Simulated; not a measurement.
The system is ScAg.

```
CELL_PARAMETERS angstrom
3.41200 0.00000 0.00000
0.00000 3.41200 0.00000
0.00000 0.00000 3.41200
ATOMIC_POSITIONS crystal
Ag 0.00000 0.00000 0.00000
Sc 0.50000 0.50000 0.50000
```

- Program: an electronic-structure code
- Task: single point
- Functional: PBE
- Potentials or basis: built-in PAW
- Cutoff: 420 eV (not typed: the program's choice for these potentials)
- k mesh: 8 × 8 × 8
- Occupations: fermi-dirac, width 0.05 eV
- Spin: no spin polarisation

On this cell: pressure 1.8 GPa; largest force zero by symmetry; band gap on the k mesh none (metal or under the smearing width).

The same run follows on a disturbed copy (atoms moved at random, drawn with an rms of 0.05 Å):

```
CELL_PARAMETERS angstrom
3.41200 0.00000 0.00000
0.00000 3.41200 0.00000
0.00000 0.00000 3.41200
ATOMIC_POSITIONS crystal
Ag 0.98275 0.01088 0.99545
Sc 0.51690 0.50981 0.50554
```

Q: What changes?

A: The energy (extrapolated to zero smearing) moves by +12.2 meV/atom; pressure 2.1 GPa; largest force 0.402 eV/Å; band gap on the k mesh none (metal or under the smearing width).

Forces on the atoms (eV/Å):
```
Ag   0.384 -0.012  0.117
Sc  -0.384  0.012 -0.117
```

Stress tensor (GPa, compression positive):
```
 1.98 -0.02  0.16
-0.02  2.20 -0.01
 0.16 -0.01  2.18
```

Cost: of two timed runs behind this (PBE single point; inputs of 2 atoms), the shorter took 0.88 s of wall time and the longer 9.9 s, on 2 threads of Intel Xeon Platinum 8259CL (Skylake/Cascade Lake). Launch command: `dft run input.yaml --threads 2 --pin off --max-ram 5120MiB --backend cpu --events-out ev --progress --plain --runs-dir out`. The hosts were shared, and the program was a development build.
